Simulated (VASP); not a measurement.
# CsI: excitons by G0W0 and the Bethe-Salpeter equation

CsI, Pm-3m (no. 221), 2 atoms in the cell.

| Spin-orbit coupling | First bright excitation (eV) | Direct quasiparticle gap on the mesh (eV) | Direct Kohn-Sham gap on the mesh (eV) | Time (s) |
|---|---|---|---|---|
| no | 4.27 | 5.43 | 3.91 | 12 |
| yes | 3.92 | 5.08 | 3.58 | 26 |

Limits: The 2×2×2 mesh is coarse for a spectrum: peaks stand apart that a denser mesh merges, and ε at zero frequency comes out too high; row 1: spin-orbit coupling is left out, which can matter with atoms this heavy; bands, mesh and cutoff of the G0W0 step are small, so absolute energies aren't converged; row 1: the pairs hold 4 valence and 4 conduction bands, and what lies beyond is missing from ε; the run without spin-orbit coupling holds singlets alone, the other one triplet-like states too; the excitation given is the first strong one; on so coarse a mesh the pull between electron and hole comes out too strong, so excitations lie too far below the gap.

## Input of the first row

INCAR.step1:
```
PREC     = Accurate       # precision mode
ENCUT    = 200            # plane-wave cutoff, eV
ISMEAR   = 0              # smearing method
SIGMA    = 0.02           # smearing width, eV
EDIFF    = 1E-8           # SCF threshold, eV
LASPH    = True           # aspherical terms in the spheres
KPAR     = 4            
LWAVE    = True           # write WAVECAR
LCHARG   = False          # write CHGCAR
```

INCAR.step2, as INCAR.step1 but for:
```
- EDIFF = 1E-8
+ EDIFF = 1E-7
+ ALGO = Exact
+ NELM = 1
+ LOPTICS = True
+ ISTART = 1
+ NBANDS = 40
+ NEDOS = 2000
```

INCAR.step3, as INCAR.step2 but for:
```
- EDIFF = 1E-7
- ALGO = Exact
- NELM = 1
- LOPTICS = True
- NEDOS = 2000
+ ALGO = EVGW0
+ NELMGW = 1
+ ENCUTGW = 100
+ NOMEGA = 96
+ OMEGAMAX = 20
+ NBANDSGW = 24
+ PRECFOCK = Fast
```

INCAR.step4, as INCAR.step3 but for:
```
- LWAVE = True
- ALGO = EVGW0
- NELMGW = 1
- NOMEGA = 96
- OMEGAMAX = 20
- NBANDSGW = 24
+ LWAVE = False
+ ALGO = BSE
+ NBANDSO = 4
+ NBANDSV = 4
+ IBSE = 2
+ NBSEEIG = 4
+ ANTIRES = 0
+ OMEGAMAX = 25
+ CSHIFT = 0.15
+ NOMEGA = 1000
```

KPOINTS:
```
k-points
0
Gamma
  2 2 2
```

POSCAR:
```
CsI
1.0
    4.5667000000      0.0000000000      0.0000000000
    0.0000000000      4.5667000000      0.0000000000
    0.0000000000      0.0000000000      4.5667000000
Cs I
1 1
Direct
    0.0000000000      0.0000000000      0.0000000000
    0.5000000000      0.5000000000      0.5000000000
```

Commands (each step's output is kept before the next begins):
```
cat potpaw_PBE.64/Cs_sv_GW/POTCAR potpaw_PBE.64/I_GW/POTCAR > POTCAR
cp INCAR.step1 INCAR
mpirun -np 4 vasp_std > vasp.out
cp INCAR.step2 INCAR
mpirun -np 4 vasp_std > vasp.out
cp INCAR.step3 INCAR
mpirun -np 4 vasp_std > vasp.out
cp INCAR.step4 INCAR
mpirun -np 4 vasp_std > vasp.out
```

VASP 6.6.1 took 12 s on 4 cores (Intel Xeon 6975P-C (Granite Rapids)), a shared host.
